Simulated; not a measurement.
Band table of Li$_{3}$Hg

```
CELL_PARAMETERS angstrom
0.00000 3.28050 3.28050
3.28050 0.00000 3.28050
3.28050 3.28050 0.00000
ATOMIC_POSITIONS crystal
Li 0.25000 0.25000 0.25000
Li 0.75000 0.75000 0.75000
Li 0.50000 0.50000 0.50000
Hg 0.00000 0.00000 0.00000
```

Atom numbers follow the list: Li1, Li2, Li3, Hg4.

The cell is COD entry 1539517, as deposited and not checked against the literature; nothing was relaxed. It is an old determination, and later ones may differ.

Spin–orbit coupling is left out, though it moves levels of the heavy atoms by tenths of an eV or more.

Theory: DFT, PBE, all-electron LAPW, scalar-relativistic.

Settings: a Γ-centred 11×11×11 k mesh, Fermi–Dirac smearing of 0.08 eV, basis error target 1 meV/atom, no spin polarisation.

Path points, in fractions of the reciprocal vectors: Γ (0.000, 0.000, 0.000), X (0.500, 0.000, 0.500), U (0.625, 0.250, 0.625), K (0.375, 0.375, 0.750), L (0.500, 0.500, 0.500), W (0.500, 0.250, 0.750). Levels in eV from the Fermi level; bands 15 to 24, counted from the lowest band of the run. The gap is zero.

```
# k(1/Å) point b15 b16 b17 b18 b19 b20 b21 b22 b23 b24
0.000 Γ -7.18 -7.18 -7.18 -7.02 -7.02 -6.43 3.16 3.16 3.16 4.57
0.120 - -7.18 -7.18 -7.18 -7.03 -7.02 -6.39 2.73 2.73 2.95 4.57
0.239 - -7.18 -7.16 -7.16 -7.04 -7.01 -6.26 2.03 2.03 2.42 4.38
0.359 - -7.18 -7.13 -7.13 -7.07 -7.00 -6.05 1.37 1.37 1.69 3.65
0.479 - -7.19 -7.10 -7.10 -7.10 -6.99 -5.76 0.79 0.79 0.83 3.12
0.599 - -7.19 -7.13 -7.06 -7.06 -6.98 -5.41 -0.06 0.32 0.32 2.77
0.718 - -7.19 -7.16 -7.03 -7.03 -6.97 -5.01 -0.87 -0.03 -0.03 2.54
0.838 - -7.19 -7.18 -7.01 -7.01 -6.96 -4.66 -1.48 -0.24 -0.24 2.42
0.958 X -7.19 -7.19 -7.00 -7.00 -6.96 -4.50 -1.73 -0.31 -0.31 2.38
1.000 - -7.19 -7.19 -7.00 -7.00 -6.96 -4.50 -1.72 -0.34 -0.30 2.41
1.042 - -7.19 -7.18 -7.00 -7.00 -6.96 -4.50 -1.71 -0.42 -0.28 2.48
1.085 - -7.19 -7.17 -7.01 -7.00 -6.97 -4.51 -1.68 -0.53 -0.23 2.60
1.127 - -7.19 -7.16 -7.01 -7.01 -6.97 -4.51 -1.64 -0.68 -0.17 2.73
1.169 - -7.18 -7.15 -7.02 -7.01 -6.98 -4.52 -1.59 -0.83 -0.10 2.87
1.212 - -7.18 -7.14 -7.02 -7.01 -6.98 -4.53 -1.53 -0.98 0.00 3.01
1.254 - -7.18 -7.12 -7.03 -7.02 -6.99 -4.55 -1.45 -1.12 0.11 3.13
1.296 U -7.18 -7.11 -7.04 -7.02 -7.00 -4.58 -1.37 -1.25 0.23 3.25
1.370 - -7.17 -7.10 -7.05 -7.02 -7.00 -4.60 -1.41 -1.18 0.23 3.40
1.443 - -7.16 -7.09 -7.07 -7.02 -7.01 -4.61 -1.48 -1.01 0.11 3.70
1.516 - -7.15 -7.10 -7.07 -7.03 -7.01 -4.63 -1.53 -0.84 -0.05 4.08
1.589 - -7.13 -7.11 -7.07 -7.03 -7.01 -4.63 -1.55 -0.75 -0.14 4.30
1.663 - -7.15 -7.10 -7.07 -7.03 -7.01 -4.63 -1.53 -0.84 -0.05 4.08
1.736 - -7.16 -7.09 -7.07 -7.02 -7.01 -4.61 -1.48 -1.01 0.11 3.70
1.809 - -7.17 -7.10 -7.05 -7.02 -7.00 -4.60 -1.41 -1.18 0.23 3.40
1.883 K -7.18 -7.11 -7.04 -7.02 -7.00 -4.58 -1.37 -1.25 0.23 3.25
2.010 - -7.17 -7.07 -7.06 -7.04 -7.02 -4.73 -1.47 -1.05 0.69 3.53
2.137 - -7.16 -7.10 -7.07 -7.04 -7.03 -5.00 -1.39 -0.64 1.28 3.77
2.264 - -7.15 -7.12 -7.09 -7.05 -7.01 -5.35 -1.00 -0.13 1.96 4.02
2.391 - -7.15 -7.15 -7.12 -7.05 -7.01 -5.70 -0.36 0.47 2.72 4.29
2.518 - -7.16 -7.15 -7.15 -7.05 -7.01 -6.01 0.47 1.16 3.39 4.22
2.644 - -7.17 -7.17 -7.16 -7.03 -7.02 -6.24 1.44 1.91 3.42 4.68
2.771 - -7.18 -7.18 -7.18 -7.02 -7.02 -6.38 2.49 2.69 3.23 4.61
2.898 Γ -7.18 -7.18 -7.18 -7.02 -7.02 -6.43 3.16 3.16 3.16 4.57
3.002 - -7.18 -7.18 -7.18 -7.02 -7.02 -6.40 2.57 3.06 3.06 4.74
3.106 - -7.18 -7.17 -7.17 -7.02 -7.02 -6.31 1.60 2.85 2.85 4.93
3.209 - -7.17 -7.16 -7.16 -7.02 -7.02 -6.15 0.64 2.64 2.64 4.81
3.313 - -7.17 -7.15 -7.15 -7.02 -7.02 -5.94 -0.26 2.46 2.46 4.38
3.417 - -7.17 -7.15 -7.15 -7.01 -7.01 -5.68 -1.06 2.32 2.32 4.01
3.520 - -7.17 -7.15 -7.15 -7.00 -7.00 -5.40 -1.73 2.24 2.24 3.72
3.624 - -7.16 -7.15 -7.15 -6.99 -6.99 -5.16 -2.20 2.19 2.19 3.53
3.728 L -7.16 -7.15 -7.15 -6.99 -6.99 -5.06 -2.38 2.18 2.18 3.47
3.812 - -7.16 -7.15 -7.15 -6.99 -6.99 -5.04 -2.35 1.88 2.00 3.64
3.897 - -7.15 -7.15 -7.13 -7.00 -6.99 -5.00 -2.28 1.31 1.61 3.90
3.982 - -7.15 -7.14 -7.11 -7.01 -6.99 -4.93 -2.16 0.71 1.16 4.04
4.066 - -7.15 -7.13 -7.08 -7.03 -7.00 -4.84 -2.00 0.14 0.71 4.14
4.151 - -7.14 -7.12 -7.05 -7.05 -7.00 -4.74 -1.79 -0.36 0.27 4.23
4.236 - -7.13 -7.11 -7.07 -7.03 -7.01 -4.63 -1.55 -0.75 -0.14 4.30
4.320 - -7.12 -7.10 -7.09 -7.02 -7.00 -4.55 -1.28 -1.01 -0.51 4.36
4.405 W -7.12 -7.10 -7.10 -7.02 -7.00 -4.52 -1.10 -1.10 -0.73 4.38
4.465 - -7.12 -7.12 -7.08 -7.01 -7.00 -4.52 -1.23 -0.96 -0.71 4.23
4.525 - -7.14 -7.13 -7.06 -7.01 -7.00 -4.52 -1.35 -0.82 -0.68 3.89
4.585 - -7.15 -7.15 -7.05 -7.00 -6.99 -4.52 -1.46 -0.69 -0.62 3.52
4.644 - -7.16 -7.16 -7.03 -7.00 -6.98 -4.51 -1.55 -0.57 -0.54 3.16
4.704 - -7.18 -7.17 -7.02 -7.00 -6.97 -4.51 -1.63 -0.46 -0.46 2.84
4.764 - -7.18 -7.18 -7.01 -7.00 -6.96 -4.51 -1.68 -0.39 -0.38 2.59
4.824 - -7.19 -7.18 -7.00 -7.00 -6.96 -4.50 -1.72 -0.33 -0.33 2.43
4.884 X -7.19 -7.19 -7.00 -7.00 -6.96 -4.50 -1.73 -0.31 -0.31 2.38
```

Cost: the run behind this (4 atoms in its input) took 14 s on one thread (processor not recorded). The program was a development build.
